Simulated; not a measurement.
The calculation used DFT PBE, scalar-relativistic, plane waves, PAW. Settings: cutoff 420 eV, Γ-centred meshes spaced at most about 0.3 Å⁻¹ (2π included), Gaussian smearing. No spin polarisation.

These are static total energies at zero pressure.

Compare these two cells of AlGaAs2, each relaxed at this level.

A.

Space group R3m:H (No. 160). a = 4.057 Å, b = 4.057 Å, c = 19.865 Å, α = 90.00°, β = 90.00°, γ = 120.00°
```json
{"atom": "Al", "site": "3a", "symmetry": "3m", "x": "0.6667", "y": "0.3333", "z": "0.3331"}
{"atom": "Ga", "site": "3a", "symmetry": "3m", "x": "0.3333", "y": "0.6667", "z": "0.1668"}
{"atom": "As", "site": "3a", "symmetry": "3m", "x": "0.0000", "y": "0.0000", "z": "0.1247"}
{"atom": "As", "site": "3a", "symmetry": "3m", "x": "0.3333", "y": "0.6667", "z": "0.2921"}
```

B.

Space group P-4m2 (No. 115). a = 4.058 Å, b = 4.058 Å, c = 5.733 Å, α = 90.00°, β = 90.00°, γ = 90.00°
| atom | site | symmetry | x | y | z |
| --- | --- | --- | --- | --- | --- |
| Al | 1c | -4m2 | 0.5000 | 0.5000 | 0.5000 |
| Ga | 1a | -4m2 | 0.0000 | 0.0000 | 0.0000 |
| As | 2g | 2mm. | 0.5000 | 0.0000 | 0.2517 |

Question: Which placement of the atoms is lower in energy, and by how much?

Answer: They are level within the accuracy (1 meV/atom apart, with A the lower in these runs). The two share one framework of sites and differ in which element sits where. A has Al and Ga ordered on zinc blende sites, space group R3m (No. 160), 23.6 Å³/atom and a gap of 0.68 eV on its mesh; B has Al and Ga ordered on zinc blende sites, space group P-4m2 (No. 115), 23.6 Å³/atom and a gap of 0.86 eV. Counting As atoms around Al and Ga (those within 1.25 times the shortest such distance or 1.15 times the sum of covalent radii, 1.27 where that leaves under three), A and B both have Al 4, Ga 4. In A, Al has 4 As at 2.48 Å; Ga has 4 As at 2.49 Å; As on its first site has 1 Al at 2.48 Å and 3 Ga at 2.49 Å; 1 more site not described. In B, Al is surrounded by 4 As at 2.48 Å; Ga is surrounded by 4 As at 2.49 Å; As is surrounded by 2 Al at 2.48 Å and 2 Ga at 2.49 Å. Origin: A, reached from a Materials Project cell; B, invented. Shaken at random and relaxed again, B came back. Checks on B: phonons real on a 2×2×1 q mesh, imaginary between its points (to 17i cm⁻¹, which can come from the interpolation).

Kohn–Sham gaps at this level usually fall short of measured ones. Cells without such a test can be saddle points.
